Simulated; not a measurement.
SrPb3: eigenvalues along the path

```
Sr Pb
1.0
     4.95500    0.00000    0.00000
     0.00000    4.95500    0.00000
     0.00000    0.00000    5.02500
Sr Pb
1 3
Direct
  0.00000 0.00000 0.00000
  0.50000 0.50000 0.00000
  0.00000 0.50000 0.50000
  0.50000 0.00000 0.50000
```

Atoms are numbered in the order listed.

The cell is COD entry 1523141, as deposited and not checked against the literature; nothing was relaxed. It is an old determination, and later ones may differ.

No spin–orbit coupling, which matters for the heavy atoms here.

Theory: DFT, PBE, all-electron LAPW, scalar-relativistic.

Sampling and basis: a Γ-centred 8×8×8 k mesh, Fermi–Dirac smearing of 0.05 eV, basis error target 1 meV/atom, no spin polarisation.

Path points, in fractions of the reciprocal vectors: Γ (0.000, 0.000, 0.000), X (0.000, 0.500, 0.000), M (0.500, 0.500, 0.000), Z (0.000, 0.000, 0.500), R (0.000, 0.500, 0.500), A (0.500, 0.500, 0.500). Levels in eV from the Fermi level; bands 40 to 75, counted from the lowest band of the run. The gap is zero.

```
# k(1/Å) point b40 b41 b42 b43 b44 b45 b46 b47 b48 b49 b50 b51 b52 b53 b54 b55 b56 b57 b58 b59 b60 b61 b62 b63 b64 b65 b66 b67 b68 b69 b70 b71 b72 b73 b74 b75
0.000 Γ -17.69 -17.69 -17.69 -17.07 -17.06 -17.06 -17.04 -16.93 -16.93 -16.86 -16.85 -16.85 -16.80 -16.79 -16.69 -16.67 -16.67 -16.66 -10.91 -6.87 -6.75 -2.42 -2.31 -2.31 1.91 1.92 1.92 2.24 2.60 2.73 3.10 3.10 3.16 4.50 4.54 4.54
0.079 - -17.69 -17.69 -17.69 -17.06 -17.06 -17.06 -17.04 -16.93 -16.93 -16.86 -16.85 -16.85 -16.80 -16.79 -16.70 -16.68 -16.67 -16.67 -10.88 -6.89 -6.80 -2.40 -2.29 -2.25 1.53 1.75 1.77 2.32 2.64 3.10 3.14 3.30 3.35 4.39 4.44 4.47
0.159 - -17.70 -17.70 -17.70 -17.06 -17.05 -17.04 -17.03 -16.93 -16.92 -16.85 -16.85 -16.84 -16.80 -16.79 -16.70 -16.69 -16.68 -16.67 -10.81 -7.07 -6.80 -2.35 -2.24 -2.08 0.96 1.43 1.47 2.52 2.71 3.12 3.74 3.79 3.84 4.04 4.27 4.29
0.238 - -17.72 -17.71 -17.71 -17.06 -17.03 -17.03 -17.02 -16.92 -16.91 -16.86 -16.84 -16.83 -16.81 -16.80 -16.71 -16.71 -16.70 -16.67 -10.69 -7.36 -6.78 -2.28 -2.17 -1.84 0.43 1.11 1.15 2.56 3.04 3.14 3.65 4.03 4.03 4.29 4.33 4.61
0.317 - -17.74 -17.72 -17.72 -17.05 -17.01 -17.00 -17.00 -16.91 -16.90 -16.86 -16.83 -16.82 -16.82 -16.80 -16.73 -16.72 -16.72 -16.67 -10.52 -7.72 -6.74 -2.19 -2.08 -1.54 -0.02 0.81 0.86 2.35 3.16 3.46 3.57 3.75 3.77 4.88 4.93 5.36
0.396 - -17.76 -17.73 -17.73 -17.05 -16.98 -16.97 -16.97 -16.91 -16.88 -16.86 -16.83 -16.82 -16.81 -16.80 -16.76 -16.75 -16.74 -16.67 -10.32 -8.09 -6.70 -2.09 -1.98 -1.21 -0.40 0.56 0.62 1.95 3.18 3.48 3.50 3.53 4.21 5.50 5.55 6.06
0.476 - -17.77 -17.74 -17.74 -17.04 -16.95 -16.94 -16.94 -16.90 -16.87 -16.87 -16.85 -16.81 -16.81 -16.80 -16.79 -16.79 -16.75 -16.67 -10.08 -8.46 -6.66 -2.00 -1.89 -0.89 -0.66 0.36 0.44 1.51 3.20 3.27 3.33 3.62 4.88 6.12 6.18 6.64
0.555 - -17.78 -17.75 -17.75 -17.04 -16.93 -16.90 -16.90 -16.90 -16.87 -16.86 -16.85 -16.83 -16.83 -16.80 -16.80 -16.80 -16.76 -16.67 -9.86 -8.77 -6.64 -1.93 -1.82 -0.85 -0.58 0.24 0.33 1.14 3.13 3.20 3.22 3.73 5.45 6.68 6.74 7.02
0.634 X -17.79 -17.75 -17.75 -17.04 -16.92 -16.90 -16.87 -16.87 -16.87 -16.87 -16.87 -16.87 -16.85 -16.80 -16.80 -16.79 -16.77 -16.67 -9.74 -8.91 -6.63 -1.90 -1.80 -0.91 -0.45 0.20 0.29 0.98 3.08 3.16 3.22 3.78 5.67 6.95 7.02 7.15
0.713 - -17.78 -17.75 -17.75 -17.04 -16.92 -16.90 -16.89 -16.87 -16.87 -16.86 -16.86 -16.86 -16.83 -16.80 -16.80 -16.80 -16.76 -16.68 -9.72 -8.89 -6.68 -1.88 -1.78 -1.06 -0.65 0.16 0.68 1.00 3.05 3.08 3.30 3.82 5.55 6.88 7.01 7.22
0.793 - -17.78 -17.75 -17.75 -17.03 -16.92 -16.91 -16.91 -16.87 -16.87 -16.86 -16.85 -16.85 -16.81 -16.80 -16.80 -16.80 -16.76 -16.69 -9.67 -8.84 -6.83 -1.79 -1.72 -1.57 -0.64 0.05 1.04 1.31 2.75 3.11 3.52 3.91 5.31 6.61 6.81 7.47
0.872 - -17.78 -17.76 -17.75 -17.02 -16.93 -16.93 -16.91 -16.87 -16.87 -16.86 -16.85 -16.84 -16.82 -16.81 -16.80 -16.79 -16.76 -16.70 -9.57 -8.76 -7.05 -2.13 -1.66 -1.63 -0.51 -0.10 1.02 1.91 2.33 3.24 3.84 4.04 5.08 6.21 6.78 7.46
0.951 - -17.77 -17.77 -17.75 -17.00 -16.94 -16.94 -16.90 -16.87 -16.87 -16.86 -16.84 -16.83 -16.83 -16.81 -16.80 -16.77 -16.75 -16.73 -9.45 -8.66 -7.32 -2.64 -1.52 -1.47 -0.32 -0.25 0.91 1.87 2.42 3.54 4.07 4.24 4.89 6.04 6.77 7.48
1.030 - -17.78 -17.76 -17.75 -16.98 -16.95 -16.95 -16.89 -16.87 -16.87 -16.86 -16.85 -16.84 -16.82 -16.82 -16.80 -16.76 -16.75 -16.75 -9.28 -8.55 -7.62 -3.07 -1.39 -1.23 -0.39 -0.10 0.74 1.40 2.81 3.89 3.95 4.67 4.78 6.26 6.78 7.50
1.110 - -17.79 -17.76 -17.75 -16.96 -16.96 -16.95 -16.89 -16.87 -16.87 -16.87 -16.85 -16.85 -16.82 -16.82 -16.80 -16.78 -16.74 -16.74 -9.09 -8.45 -7.92 -3.41 -1.27 -0.97 -0.49 0.11 0.55 0.95 3.09 3.59 4.28 4.88 5.10 6.75 6.78 7.28
1.189 - -17.79 -17.75 -17.75 -16.96 -16.96 -16.93 -16.88 -16.87 -16.87 -16.87 -16.85 -16.85 -16.83 -16.82 -16.80 -16.79 -16.74 -16.74 -8.88 -8.38 -8.20 -3.62 -1.18 -0.71 -0.56 0.28 0.41 0.58 3.26 3.34 4.35 5.24 5.49 6.79 6.96 7.27
1.268 M -17.79 -17.75 -17.75 -16.97 -16.97 -16.92 -16.88 -16.88 -16.87 -16.87 -16.85 -16.85 -16.83 -16.82 -16.81 -16.79 -16.73 -16.73 -8.75 -8.36 -8.36 -3.69 -1.14 -0.58 -0.58 0.35 0.35 0.41 3.25 3.32 4.35 5.45 5.67 6.79 6.79 7.49
1.380 - -17.79 -17.75 -17.75 -16.97 -16.96 -16.94 -16.89 -16.88 -16.87 -16.85 -16.85 -16.84 -16.83 -16.82 -16.79 -16.79 -16.74 -16.73 -8.99 -8.32 -8.15 -3.55 -1.22 -0.82 -0.53 0.35 0.35 0.72 3.19 3.41 4.37 5.09 5.35 6.70 7.15 7.16
1.492 - -17.78 -17.76 -17.74 -16.98 -16.96 -16.93 -16.92 -16.90 -16.85 -16.85 -16.84 -16.82 -16.82 -16.81 -16.80 -16.77 -16.77 -16.73 -9.39 -8.20 -7.86 -3.17 -1.42 -1.22 -0.38 0.33 0.47 1.32 2.69 3.58 4.61 4.67 4.82 6.44 6.49 7.03
1.604 - -17.77 -17.76 -17.73 -16.99 -16.99 -16.96 -16.92 -16.91 -16.85 -16.84 -16.83 -16.83 -16.81 -16.80 -16.80 -16.78 -16.74 -16.72 -9.79 -8.01 -7.58 -2.72 -1.58 -1.56 -0.13 0.24 0.84 1.91 2.01 3.49 4.32 4.54 4.82 5.74 6.00 6.85
1.716 - -17.77 -17.75 -17.72 -17.01 -17.01 -16.99 -16.95 -16.90 -16.86 -16.83 -16.83 -16.83 -16.82 -16.81 -16.78 -16.74 -16.72 -16.71 -10.16 -7.75 -7.32 -2.53 -1.89 -1.25 -0.11 0.21 1.34 1.44 2.73 3.31 3.89 4.40 4.48 5.03 5.42 6.91
1.828 - -17.75 -17.73 -17.71 -17.03 -17.03 -17.02 -16.98 -16.91 -16.89 -16.84 -16.84 -16.83 -16.81 -16.80 -16.75 -16.72 -16.70 -16.70 -10.47 -7.45 -7.11 -2.52 -2.12 -0.82 -0.55 0.64 1.25 2.21 3.12 3.39 3.57 3.74 4.09 4.68 4.76 6.00
1.941 - -17.72 -17.71 -17.70 -17.04 -17.04 -17.04 -17.01 -16.92 -16.91 -16.85 -16.84 -16.84 -16.80 -16.80 -16.71 -16.69 -16.69 -16.69 -10.71 -7.12 -6.97 -2.46 -2.29 -1.56 0.31 1.12 1.42 2.71 3.16 3.29 3.32 3.47 4.00 4.07 4.61 4.85
2.053 - -17.70 -17.69 -17.69 -17.06 -17.06 -17.06 -17.04 -16.93 -16.93 -16.85 -16.85 -16.85 -16.80 -16.79 -16.70 -16.68 -16.68 -16.67 -10.86 -6.89 -6.86 -2.38 -2.36 -2.10 1.23 1.62 1.71 2.39 2.90 2.99 3.15 3.43 3.70 4.13 4.37 4.56
2.165 Γ -17.69 -17.69 -17.69 -17.07 -17.06 -17.06 -17.04 -16.93 -16.93 -16.86 -16.85 -16.85 -16.80 -16.79 -16.69 -16.67 -16.67 -16.66 -10.91 -6.87 -6.75 -2.42 -2.31 -2.31 1.91 1.92 1.92 2.24 2.60 2.73 3.10 3.10 3.16 4.50 4.54 4.54
2.243 - -17.69 -17.69 -17.69 -17.07 -17.06 -17.06 -17.04 -16.93 -16.93 -16.86 -16.85 -16.85 -16.80 -16.79 -16.70 -16.68 -16.68 -16.66 -10.88 -6.94 -6.75 -2.35 -2.29 -2.29 1.51 1.77 1.77 2.31 2.74 3.04 3.16 3.30 3.30 4.35 4.48 4.48
2.321 - -17.70 -17.69 -17.69 -17.07 -17.04 -17.04 -17.03 -16.93 -16.92 -16.86 -16.84 -16.84 -16.81 -16.79 -16.70 -16.69 -16.69 -16.66 -10.81 -7.14 -6.73 -2.25 -2.25 -2.17 0.96 1.46 1.46 2.51 2.78 3.17 3.73 3.73 3.74 4.01 4.32 4.32
2.399 - -17.72 -17.70 -17.70 -17.06 -17.03 -17.03 -17.02 -16.92 -16.91 -16.86 -16.84 -16.84 -16.81 -16.79 -16.71 -16.71 -16.71 -16.66 -10.69 -7.43 -6.70 -2.18 -2.18 -1.91 0.45 1.15 1.15 2.61 3.00 3.19 3.65 4.06 4.06 4.29 4.29 4.49
2.477 - -17.74 -17.71 -17.71 -17.06 -17.00 -17.00 -17.00 -16.92 -16.90 -16.87 -16.83 -16.83 -16.82 -16.79 -16.73 -16.73 -16.72 -16.66 -10.53 -7.78 -6.66 -2.09 -2.09 -1.59 0.00 0.86 0.86 2.39 3.21 3.42 3.53 3.82 3.82 4.86 4.86 5.23
2.555 - -17.76 -17.73 -17.73 -17.06 -16.98 -16.97 -16.97 -16.91 -16.88 -16.87 -16.84 -16.82 -16.82 -16.79 -16.76 -16.76 -16.73 -16.66 -10.34 -8.15 -6.62 -2.00 -2.00 -1.25 -0.35 0.61 0.61 1.98 3.23 3.48 3.58 3.58 4.10 5.47 5.47 5.93
2.634 - -17.77 -17.73 -17.73 -17.05 -16.95 -16.94 -16.94 -16.91 -16.87 -16.87 -16.85 -16.81 -16.81 -16.79 -16.79 -16.79 -16.75 -16.66 -10.11 -8.50 -6.59 -1.92 -1.92 -0.90 -0.62 0.43 0.43 1.53 3.24 3.39 3.39 3.58 4.77 6.07 6.07 6.52
2.712 - -17.78 -17.74 -17.74 -17.05 -16.94 -16.91 -16.90 -16.90 -16.87 -16.87 -16.86 -16.83 -16.83 -16.80 -16.80 -16.79 -16.76 -16.66 -9.90 -8.80 -6.57 -1.85 -1.85 -0.78 -0.60 0.31 0.31 1.16 3.25 3.27 3.27 3.68 5.38 6.61 6.61 6.92
2.790 Z -17.78 -17.74 -17.74 -17.05 -16.93 -16.91 -16.87 -16.87 -16.87 -16.87 -16.87 -16.87 -16.85 -16.80 -16.80 -16.79 -16.76 -16.66 -9.79 -8.93 -6.56 -1.83 -1.83 -0.84 -0.46 0.27 0.27 1.00 3.22 3.22 3.26 3.71 5.65 6.86 6.86 7.07
2.869 - -17.78 -17.74 -17.74 -17.05 -16.93 -16.91 -16.89 -16.88 -16.87 -16.87 -16.86 -16.86 -16.84 -16.80 -16.80 -16.79 -16.76 -16.67 -9.77 -8.91 -6.62 -1.80 -1.80 -1.04 -0.59 0.23 0.64 1.03 3.11 3.21 3.34 3.75 5.50 6.81 6.91 7.07
2.948 - -17.78 -17.75 -17.74 -17.04 -16.93 -16.92 -16.91 -16.88 -16.87 -16.86 -16.86 -16.86 -16.82 -16.80 -16.80 -16.80 -16.76 -16.68 -9.72 -8.86 -6.78 -1.72 -1.72 -1.57 -0.54 0.11 1.09 1.24 2.82 3.19 3.57 3.86 5.21 6.51 6.73 7.37
3.028 - -17.77 -17.76 -17.75 -17.02 -16.93 -16.92 -16.91 -16.87 -16.87 -16.86 -16.85 -16.85 -16.82 -16.80 -16.80 -16.79 -16.76 -16.69 -9.62 -8.78 -7.02 -2.13 -1.61 -1.58 -0.41 -0.04 1.11 1.80 2.41 3.27 3.90 3.99 4.94 6.14 6.69 7.38
3.107 - -17.77 -17.77 -17.75 -17.00 -16.94 -16.94 -16.91 -16.87 -16.87 -16.86 -16.84 -16.83 -16.83 -16.81 -16.80 -16.78 -16.75 -16.72 -9.49 -8.68 -7.30 -2.64 -1.46 -1.39 -0.23 -0.20 1.03 1.95 2.29 3.53 4.02 4.31 4.73 6.03 6.68 7.41
3.186 - -17.78 -17.76 -17.75 -16.98 -16.95 -16.95 -16.90 -16.87 -16.87 -16.86 -16.84 -16.84 -16.83 -16.82 -16.80 -16.76 -16.75 -16.75 -9.32 -8.57 -7.62 -3.07 -1.31 -1.16 -0.34 -0.01 0.86 1.47 2.67 3.82 3.93 4.58 4.75 6.30 6.68 7.45
3.265 - -17.78 -17.76 -17.75 -16.96 -16.96 -16.95 -16.89 -16.87 -16.87 -16.86 -16.85 -16.85 -16.82 -16.82 -16.79 -16.78 -16.75 -16.74 -9.13 -8.47 -7.93 -3.40 -1.16 -0.89 -0.45 0.20 0.66 1.03 2.93 3.53 4.25 4.65 5.21 6.69 6.82 7.37
3.345 - -17.79 -17.75 -17.75 -16.96 -16.96 -16.93 -16.88 -16.87 -16.87 -16.87 -16.85 -16.85 -16.83 -16.82 -16.80 -16.79 -16.74 -16.74 -8.91 -8.40 -8.22 -3.61 -1.04 -0.63 -0.52 0.37 0.50 0.65 3.08 3.30 4.26 5.05 5.61 6.69 7.03 7.29
3.424 R -17.79 -17.75 -17.75 -16.96 -16.96 -16.92 -16.88 -16.87 -16.87 -16.86 -16.85 -16.85 -16.83 -16.82 -16.81 -16.79 -16.74 -16.74 -8.77 -8.39 -8.37 -3.68 -1.00 -0.54 -0.49 0.44 0.44 0.48 3.10 3.25 4.25 5.27 5.81 6.70 6.85 7.42
3.503 - -17.79 -17.75 -17.75 -16.96 -16.96 -16.92 -16.88 -16.88 -16.87 -16.87 -16.85 -16.84 -16.84 -16.82 -16.80 -16.79 -16.74 -16.74 -8.76 -8.38 -8.37 -3.65 -1.31 -0.80 -0.77 0.74 0.76 0.84 3.11 3.26 4.26 5.27 5.57 6.65 6.80 7.37
3.582 - -17.78 -17.75 -17.75 -16.96 -16.96 -16.93 -16.90 -16.90 -16.88 -16.87 -16.86 -16.83 -16.83 -16.82 -16.80 -16.77 -16.74 -16.74 -8.70 -8.36 -8.35 -3.57 -1.88 -1.24 -1.23 1.30 1.34 1.54 3.12 3.30 4.30 5.10 5.29 6.54 6.66 7.18
3.662 - -17.77 -17.74 -17.74 -16.96 -16.96 -16.94 -16.92 -16.91 -16.89 -16.89 -16.85 -16.82 -16.82 -16.82 -16.80 -16.75 -16.73 -16.73 -8.62 -8.33 -8.33 -3.44 -2.46 -1.68 -1.67 1.94 1.98 2.34 3.05 3.40 4.36 4.67 5.32 6.39 6.47 6.88
3.741 - -17.76 -17.73 -17.73 -16.97 -16.96 -16.95 -16.93 -16.93 -16.91 -16.91 -16.84 -16.82 -16.82 -16.82 -16.81 -16.73 -16.72 -16.72 -8.52 -8.30 -8.30 -3.28 -2.99 -2.07 -2.04 2.59 2.64 2.86 3.15 3.56 4.40 4.45 5.36 6.21 6.26 6.51
3.820 - -17.74 -17.73 -17.72 -16.97 -16.96 -16.96 -16.94 -16.93 -16.93 -16.93 -16.84 -16.82 -16.82 -16.82 -16.82 -16.71 -16.71 -16.71 -8.41 -8.27 -8.27 -3.45 -3.10 -2.39 -2.35 2.57 3.22 3.27 3.75 3.88 4.29 4.60 5.40 6.02 6.03 6.13
3.899 - -17.73 -17.72 -17.72 -16.98 -16.97 -16.97 -16.95 -16.95 -16.94 -16.94 -16.83 -16.82 -16.82 -16.82 -16.82 -16.70 -16.70 -16.70 -8.31 -8.25 -8.24 -3.80 -2.93 -2.62 -2.58 2.27 3.82 3.84 3.97 4.29 4.31 4.96 5.44 5.77 5.77 5.81
3.979 - -17.72 -17.72 -17.71 -16.98 -16.97 -16.97 -16.97 -16.95 -16.95 -16.94 -16.83 -16.83 -16.82 -16.82 -16.82 -16.70 -16.70 -16.69 -8.24 -8.23 -8.22 -4.02 -2.81 -2.77 -2.72 2.05 4.18 4.29 4.31 4.32 4.44 5.34 5.47 5.50 5.52 5.62
4.058 A -17.71 -17.71 -17.71 -16.98 -16.98 -16.98 -16.97 -16.95 -16.95 -16.94 -16.83 -16.82 -16.82 -16.82 -16.82 -16.70 -16.69 -16.69 -8.22 -8.21 -8.21 -4.10 -2.82 -2.77 -2.77 1.97 4.27 4.34 4.48 4.48 4.56 5.34 5.34 5.41 5.52 5.64
4.170 - -17.72 -17.72 -17.72 -16.98 -16.98 -16.97 -16.96 -16.95 -16.94 -16.94 -16.83 -16.83 -16.82 -16.82 -16.82 -16.70 -16.70 -16.69 -8.31 -8.24 -8.17 -3.95 -2.79 -2.73 -2.72 2.12 3.99 4.08 4.27 4.35 4.46 5.30 5.31 5.36 5.71 5.82
4.282 - -17.74 -17.72 -17.72 -16.98 -16.97 -16.95 -16.95 -16.94 -16.94 -16.92 -16.84 -16.83 -16.82 -16.82 -16.81 -16.72 -16.71 -16.70 -8.57 -8.28 -8.05 -3.61 -2.83 -2.63 -2.37 2.49 3.17 3.43 3.97 4.22 4.43 4.86 4.97 5.26 6.00 6.49
4.394 - -17.76 -17.74 -17.72 -16.99 -16.96 -16.95 -16.94 -16.93 -16.90 -16.89 -16.85 -16.83 -16.81 -16.81 -16.81 -16.75 -16.73 -16.70 -8.89 -8.37 -7.85 -3.24 -2.77 -2.45 -1.74 2.06 2.49 3.41 3.43 4.08 4.38 4.38 4.45 5.35 6.26 7.00
4.506 - -17.77 -17.75 -17.73 -17.00 -16.94 -16.94 -16.93 -16.92 -16.87 -16.87 -16.85 -16.84 -16.81 -16.80 -16.79 -16.78 -16.75 -16.70 -9.20 -8.50 -7.59 -2.89 -2.54 -2.20 -0.88 0.92 2.02 2.69 3.69 3.85 3.98 4.07 4.54 5.58 6.47 7.11
4.618 - -17.77 -17.76 -17.73 -17.01 -16.94 -16.93 -16.92 -16.90 -16.90 -16.86 -16.83 -16.82 -16.81 -16.81 -16.81 -16.77 -16.77 -16.70 -9.45 -8.65 -7.27 -2.54 -2.13 -1.87 -0.13 0.06 1.56 1.94 3.05 3.66 3.74 4.38 4.73 5.93 6.63 6.77
4.730 - -17.77 -17.76 -17.74 -17.03 -16.93 -16.91 -16.91 -16.90 -16.88 -16.86 -16.83 -16.83 -16.81 -16.81 -16.80 -16.79 -16.76 -16.69 -9.64 -8.80 -6.94 -2.21 -1.56 -1.49 -1.00 0.83 1.11 1.21 2.72 3.42 3.60 4.16 5.02 6.36 6.76 6.86
4.843 - -17.78 -17.75 -17.74 -17.05 -16.92 -16.91 -16.89 -16.88 -16.87 -16.87 -16.86 -16.85 -16.83 -16.80 -16.80 -16.80 -16.76 -16.67 -9.76 -8.89 -6.67 -1.94 -1.61 -1.08 -0.90 0.59 0.63 1.04 2.96 3.27 3.40 3.81 5.39 6.82 6.84 7.11
4.955 Z -17.78 -17.74 -17.74 -17.05 -16.93 -16.91 -16.87 -16.87 -16.87 -16.87 -16.87 -16.87 -16.85 -16.80 -16.80 -16.79 -16.76 -16.66 -9.79 -8.93 -6.56 -1.83 -1.83 -0.84 -0.46 0.27 0.27 1.00 3.22 3.22 3.26 3.71 5.65 6.86 6.86 7.07
5.066 - -17.78 -17.74 -17.74 -17.05 -16.94 -16.92 -16.90 -16.90 -16.87 -16.87 -16.85 -16.83 -16.83 -16.80 -16.80 -16.79 -16.76 -16.67 -9.88 -8.78 -6.62 -1.85 -1.83 -1.00 -0.63 0.27 0.57 1.23 3.16 3.24 3.34 3.73 5.25 6.57 6.61 6.96
5.177 - -17.77 -17.74 -17.73 -17.04 -16.97 -16.94 -16.93 -16.90 -16.86 -16.86 -16.85 -16.82 -16.81 -16.80 -16.79 -16.79 -16.74 -16.68 -10.03 -8.44 -6.81 -2.05 -1.81 -1.23 -0.52 0.26 0.82 1.71 3.00 3.28 3.55 3.90 4.52 5.96 6.06 6.84
5.288 - -17.76 -17.74 -17.73 -17.03 -16.99 -16.97 -16.94 -16.91 -16.86 -16.85 -16.84 -16.82 -16.82 -16.80 -16.78 -16.76 -16.72 -16.69 -10.14 -8.06 -7.07 -2.37 -1.80 -1.25 -0.29 0.26 1.07 1.79 2.85 3.34 3.81 4.11 4.27 5.34 5.59 6.79
5.400 - -17.76 -17.74 -17.72 -17.01 -17.00 -16.99 -16.95 -16.91 -16.86 -16.84 -16.84 -16.83 -16.82 -16.80 -16.78 -16.74 -16.72 -16.71 -10.17 -7.80 -7.30 -2.50 -1.79 -1.26 -0.17 0.26 1.35 1.54 2.77 3.23 3.94 4.34 4.38 5.06 5.41 6.78
5.511 - -17.77 -17.75 -17.73 -17.02 -16.99 -16.97 -16.94 -16.90 -16.86 -16.85 -16.84 -16.82 -16.82 -16.80 -16.78 -16.76 -16.72 -16.70 -10.12 -8.02 -7.13 -2.39 -1.79 -1.29 -0.29 0.27 1.06 1.76 2.79 3.25 3.77 4.18 4.28 5.44 5.66 6.82
5.622 - -17.77 -17.75 -17.74 -17.03 -16.97 -16.94 -16.93 -16.90 -16.86 -16.86 -16.85 -16.81 -16.81 -16.80 -16.79 -16.79 -16.74 -16.69 -10.00 -8.40 -6.87 -2.10 -1.79 -1.29 -0.50 0.28 0.78 1.65 2.90 3.21 3.50 3.93 4.63 6.07 6.17 6.90
5.734 - -17.78 -17.75 -17.75 -17.04 -16.93 -16.91 -16.91 -16.89 -16.87 -16.86 -16.85 -16.83 -16.83 -16.80 -16.80 -16.80 -16.76 -16.68 -9.84 -8.75 -6.69 -1.91 -1.80 -1.08 -0.59 0.29 0.51 1.19 3.03 3.18 3.30 3.78 5.33 6.69 6.71 7.03
5.845 X -17.79 -17.75 -17.75 -17.04 -16.92 -16.90 -16.87 -16.87 -16.87 -16.87 -16.87 -16.87 -16.85 -16.80 -16.80 -16.79 -16.77 -16.67 -9.74 -8.91 -6.63 -1.90 -1.80 -0.91 -0.45 0.20 0.29 0.98 3.08 3.16 3.22 3.78 5.67 6.95 7.02 7.15
```

Time and hardware: the run behind this (4 atoms in its input) needed 90 s (wall time) on one thread (processor not recorded). The program was a development build.
